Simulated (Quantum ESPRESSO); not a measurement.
Write the native input for Quantum ESPRESSO 7.5 that does the following.

```yaml
Task: band structure
Functional: r2SCAN
Potentials_or_basis: SG15 PBE 1.2
Cutoff: 952 eV
Density_cutoff: 3810 eV
k_mesh: 6 × 6 × 6
Occupations: fermi-dirac, width 0.05 eV
Spin: no spin polarisation
Symmetry: off
Mixing_beta: 0.5
Most_SCF_iterations: 120
SCF_threshold: 1e-08 Ry
```

Crystal: MgTe.

```
Te Mg
1.0
     0.00000    2.97240    2.97240
     2.97240    0.00000    2.97240
     2.97240    2.97240    0.00000
Te Mg
1 1
Direct
  0.50000 0.50000 0.50000
  0.00000 0.00000 0.00000
```

The cell comes from a database or a generator and needn't be the stable form of this composition.

One way to write it, as run:

pw.in

```
&CONTROL
  calculation = 'scf'
  prefix = 'pwscf'
  outdir = './tmp'
  pseudo_dir = './pseudo'
  tprnfor = .true.
  tstress = .true.
  disk_io = 'low'
/
&SYSTEM
  ibrav = 0
  nat = 2
  ntyp = 2
  ecutwfc = 70
  nbnd = 20
  input_dft = 'r2scan'
  occupations = 'smearing'
  smearing = 'fd'
  degauss = 0.00367493
  nosym = .true.
/
&ELECTRONS
  conv_thr = 1d-08
  electron_maxstep = 120
  mixing_beta = 0.5
/
ATOMIC_SPECIES
Te   127.6000 Te_ONCV_PBE-1.2.upf
Mg    24.3050 Mg_ONCV_PBE-1.2.upf
CELL_PARAMETERS angstrom
   0.0000000000    2.9723952200    2.9723952200
   2.9723952200    0.0000000000    2.9723952200
   2.9723952200    2.9723952200    0.0000000000
ATOMIC_POSITIONS crystal
Te     0.5000000000    0.5000000000    0.5000000000
Mg     0.0000000000    0.0000000000    0.0000000000
K_POINTS automatic
6 6 6 0 0 0
```

bands.in

```
&CONTROL
  calculation = 'bands'
  prefix = 'pwscf'
  outdir = './tmp'
  pseudo_dir = './pseudo'
  disk_io = 'low'
  verbosity = 'high'
/
&SYSTEM
  ibrav = 0
  nat = 2
  ntyp = 2
  ecutwfc = 70
  nbnd = 20
  input_dft = 'r2scan'
  occupations = 'smearing'
  smearing = 'fd'
  degauss = 0.00367493
  nosym = .true.
/
&ELECTRONS
  conv_thr = 1d-08
  electron_maxstep = 120
  mixing_beta = 0.5
  diago_full_acc = .true.
  startingwfc = 'random'
/
ATOMIC_SPECIES
Te   127.6000 Te_ONCV_PBE-1.2.upf
Mg    24.3050 Mg_ONCV_PBE-1.2.upf
CELL_PARAMETERS angstrom
   0.0000000000    2.9723952200    2.9723952200
   2.9723952200    0.0000000000    2.9723952200
   2.9723952200    2.9723952200    0.0000000000
ATOMIC_POSITIONS crystal
Te     0.5000000000    0.5000000000    0.5000000000
Mg     0.0000000000    0.0000000000    0.0000000000
K_POINTS crystal
60
 0.0000000000  0.0000000000  0.0000000000 1
 0.0625000000  0.0000000000  0.0625000000 1
 0.1250000000  0.0000000000  0.1250000000 1
 0.1875000000  0.0000000000  0.1875000000 1
 0.2500000000  0.0000000000  0.2500000000 1
 0.3125000000  0.0000000000  0.3125000000 1
 0.3750000000  0.0000000000  0.3750000000 1
 0.4375000000  0.0000000000  0.4375000000 1
 0.5000000000  0.0000000000  0.5000000000 1
 0.5000000000  0.0625000000  0.5625000000 1
 0.5000000000  0.1250000000  0.6250000000 1
 0.5000000000  0.1875000000  0.6875000000 1
 0.5000000000  0.2500000000  0.7500000000 1
 0.4375000000  0.3125000000  0.7500000000 1
 0.3750000000  0.3750000000  0.7500000000 1
 0.3375000000  0.3375000000  0.6750000000 1
 0.3000000000  0.3000000000  0.6000000000 1
 0.2625000000  0.2625000000  0.5250000000 1
 0.2250000000  0.2250000000  0.4500000000 1
 0.1875000000  0.1875000000  0.3750000000 1
 0.1500000000  0.1500000000  0.3000000000 1
 0.1125000000  0.1125000000  0.2250000000 1
 0.0750000000  0.0750000000  0.1500000000 1
 0.0375000000  0.0375000000  0.0750000000 1
 0.0000000000  0.0000000000  0.0000000000 1
 0.0625000000  0.0625000000  0.0625000000 1
 0.1250000000  0.1250000000  0.1250000000 1
 0.1875000000  0.1875000000  0.1875000000 1
 0.2500000000  0.2500000000  0.2500000000 1
 0.3125000000  0.3125000000  0.3125000000 1
 0.3750000000  0.3750000000  0.3750000000 1
 0.4375000000  0.4375000000  0.4375000000 1
 0.5000000000  0.5000000000  0.5000000000 1
 0.5250000000  0.4500000000  0.5250000000 1
 0.5500000000  0.4000000000  0.5500000000 1
 0.5750000000  0.3500000000  0.5750000000 1
 0.6000000000  0.3000000000  0.6000000000 1
 0.6250000000  0.2500000000  0.6250000000 1
 0.5833333333  0.2500000000  0.6666666667 1
 0.5416666667  0.2500000000  0.7083333333 1
 0.5000000000  0.2500000000  0.7500000000 1
 0.5000000000  0.2857142857  0.7142857143 1
 0.5000000000  0.3214285714  0.6785714286 1
 0.5000000000  0.3571428571  0.6428571429 1
 0.5000000000  0.3928571429  0.6071428571 1
 0.5000000000  0.4285714286  0.5714285714 1
 0.5000000000  0.4642857143  0.5357142857 1
 0.5000000000  0.5000000000  0.5000000000 1
 0.4821428571  0.4821428571  0.5357142857 1
 0.4642857143  0.4642857143  0.5714285714 1
 0.4464285714  0.4464285714  0.6071428571 1
 0.4285714286  0.4285714286  0.6428571429 1
 0.4107142857  0.4107142857  0.6785714286 1
 0.3928571429  0.3928571429  0.7142857143 1
 0.3750000000  0.3750000000  0.7500000000 1
 0.6250000000  0.2500000000  0.6250000000 1
 0.5937500000  0.1875000000  0.5937500000 1
 0.5625000000  0.1250000000  0.5625000000 1
 0.5312500000  0.0625000000  0.5312500000 1
 0.5000000000  0.0000000000  0.5000000000 1
```

Potentials or basis: SG15 PBE 1.2.

Launch:

```bash
$ OMP_NUM_THREADS=1 mpirun -n 2 pw.x -nk 2 -in pw.in > pw.out
$ OMP_NUM_THREADS=1 mpirun -n 2 pw.x -nk 2 -in bands.in > bands.out
```

It gave:

```
Pressure                : -0.5 GPa
Band gap on the k mesh  : 1.15 eV, indirect (least direct gap 2.91 eV)
Band gap along the path : 1.15 eV, indirect (least direct gap 2.91 eV)
```

Caveat: the potentials were made for another functional, which shifts forces and pressure; spin-orbit coupling is left out, which moves the levels of the heavy elements.

Wall time 6.8 min on 2 MPI ranks on Intel(R) Xeon(R) Platinum 8488C (Sapphire Rapids) (shared host), peak memory 0.3 GiB a rank.
